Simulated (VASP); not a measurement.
A run of VASP 6.6.1 is set up as follows.

The input INCAR:

```
ALGO = Normal ; EDIFF = 1E-6
ENCUT = 520 ; GGA = PE
ISIF = 2 ; ISMEAR = -1
ISPIN = 2 ; LASPH = True
LCHARG = False ; LMAXMIX = 4
LORBIT = 11 ; LREAL = False
LWAVE = False ; MAGMOM = 1 0
NBANDS = 16 ; NELM = 150
PREC = Accurate ; SIGMA = 0.05
```

Contents of KPOINTS:

```
k-points
0
Gamma
  12 12 12
```

Contents of POSCAR:

```
NiH
1.0
    0.0000000000      1.8628670631      1.8628670631
    1.8628670631      0.0000000000      1.8628670631
    1.8628670631      1.8628670631      0.0000000000
Ni H
1 1
Direct
    0.0000000000      0.0000000000      0.0000000000
    0.5000000000      0.5000000000      0.5000000000
```

Potentials or basis: VASP PAW PBE potentials, release 64 (Ni, H).

Launch:

```console
$ cat potpaw_PBE.64/Ni/POTCAR potpaw_PBE.64/H/POTCAR > POTCAR
$ mpirun -np 1 vasp_std > vasp.out
```

Question: What does it give for the pressure?

Answer: -0.5 GPa.

Question: Predict the band gap on the k mesh.

Answer: None (metal or under the smearing width).

Question: Predict the net moment.

Answer: 0.00 μB per cell.

Time and hardware: the PBE single point behind this (2 atoms in its input) took 19 s of wall time on one MPI rank of Intel Xeon Platinum 8488C (Sapphire Rapids). The host was shared with other jobs.
